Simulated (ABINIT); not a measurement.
Here is an ABINIT 10.8.3 (patched build) calculation.

File run.abi:

```
# Pseudopotentials
pp_dirpath "./"
pseudos "Se.GGA_PBE-JTH.xml, Ga.GGA_PBE-JTH.xml"

# Structure
acell 3.742 3.742 15.919 Angstrom
rprim
     1.0000000000     0.0000000000     0.0000000000
    -0.5000000000     0.8660254038     0.0000000000
     0.0000000000     0.0000000000     1.0000000000
ntypat 2
znucl 34 31
natom 8
typat 1 1 1 1 2 2 2 2
xred
     0.6666666667     0.3333333333     0.4000000000
     0.3333333333     0.6666666667     0.9000000000
     0.6666666667     0.3333333333     0.1000000000
     0.3333333333     0.6666666667     0.6000000000
     0.6666666667     0.3333333333     0.8230000000
     0.3333333333     0.6666666667     0.3230000000
     0.6666666667     0.3333333333     0.6770000000
     0.3333333333     0.6666666667     0.1770000000

# Plane-wave basis
ecut 17.0
pawecutdg 34.0

# k points
kptopt 1
ngkpt 6 6 2
nshiftk 1
shiftk 0.0 0.0 0.0

# Exchange and correlation
ixc 11

# Bands and occupations
nband 46
occopt 3
tsmear 0.00183747

# SCF cycle
nstep 100
tolvrs 1.0e-9

# Output
iomode 3
prtwf 0
prteig 0
prtebands 0
prtden 1
prtvha 1
prtvclmb 1
prtpot 1
```

Potentials or basis: JTH PAW PBE v2.0.

Launch:

```console
$ abinit run.abi > log 2>&1
```

(1) Predict the band gap on the k mesh.

(2) Predict the pressure.

## Answers

(1) 1.21 eV, direct.

(2) 3.0 GPa.

Caveat: this functional lacks dispersion, which binds the layers, so the pressure and a relaxed spacing across them are unreliable; forces of over 1 eV/Å show positions far from the minimum, so gaps and moduli don't describe the material at rest.

Time and hardware: the PBE single point behind this (8 atoms in its input) took 2.5 min of wall time on one thread of Arm Neoverse V1. The host was shared with other jobs, which can slow a run.
